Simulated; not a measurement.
**SrLiAlF6 — ⁸⁷Sr NMR of the central transition**

Cell: a Materials Project structure (computed, not necessarily an observed phase), atoms as given.

```cif
data_SrLiAlF6
_symmetry_space_group_name_H-M 'P-31c'
_symmetry_Int_Tables_number 163
_cell_length_a 5.0404
_cell_length_b 5.0404
_cell_length_c 10.2466
_cell_angle_alpha 90.000
_cell_angle_beta 90.000
_cell_angle_gamma 120.000
loop_
_atom_site_label
_atom_site_type_symbol
_atom_site_symmetry_multiplicity
_atom_site_Wyckoff_symbol
_atom_site_fract_x
_atom_site_fract_y
_atom_site_fract_z
Li Li 2 c 0.3333 0.6667 0.2500
Sr Sr 2 b 0.0000 0.0000 0.0000
Al Al 2 d 0.6667 0.3333 0.2500
F F 12 i 0.3861 0.0279 0.1490
```

One atom of each set is listed.

Computed with an electronic-structure code: DFT, r2SCAN, plane waves and PAW, scalar-relativistic, 500 eV cutoff, Γ-centred 5×5×3 k-points, Fermi–Dirac smearing 0.02 eV.

⁸⁷Sr has I = 9/2 and Q = 305.0 mb (Pyykkö 2018); at 11.7 T its Larmor frequency is ν₀ = 21.7 MHz. Only the quadrupole interaction is simulated: positions count from each site's isotropic chemical shift, and shift anisotropy, dipolar and J coupling are left out.

Simulated pattern of one Sr site (static powder, Gaussian broadening 10 kHz):

(offset (kHz), height): (-246.2, 0), (-236.1, 2), (-226.0, 66), (-215.9, 100), (-205.8, 62), (-195.6, 49), (-185.5, 42), (-175.4, 37), (-165.3, 34), (-155.1, 32), (-145.0, 30), (-134.9, 29), (-124.8, 28), (-114.7, 27), (-104.5, 26), (-94.4, 26), (-84.3, 25), (-74.2, 24), (-64.0, 24), (-53.9, 25), (-43.8, 24), (-33.7, 24), (-23.6, 24), (-13.4, 24), (-3.3, 23), (6.8, 19), (16.9, 19), (27.0, 20), (37.2, 21), (47.3, 21), (57.4, 23), (67.5, 24), (77.7, 27), (87.8, 30), (97.9, 34), (108.0, 43), (118.1, 71), (128.3, 47), (138.4, 1), (148.5, 0)

(1) Which |C_Q| and η does the pattern imply?

## Answers

(1) The pattern spans 349 kHz before broadening and its centre of gravity is at -67.0 kHz, which fixes P_Q; the places of the horns and steps fix η. That gives P_Q = 32.3 MHz, |C_Q| = 32.3 MHz and η = 0.00. The sign of C_Q can't be read from the pattern.

An axis of threefold or higher order runs through Sr, so V_zz lies along it and η is zero.

Without spin–orbit coupling (the program notes it for Sr) the gradients can shift by some per cent, and by up to a factor of two, as the program warns.

The run took 34 s of wall time (34 s of CPU time) and 1 GiB at its peak, on 1 thread of Arm Neoverse V2 (aarch64; 8 cores open to the job, memory cap 2.5 GiB, no GPU), a shared host with a load of 0.4 a core.
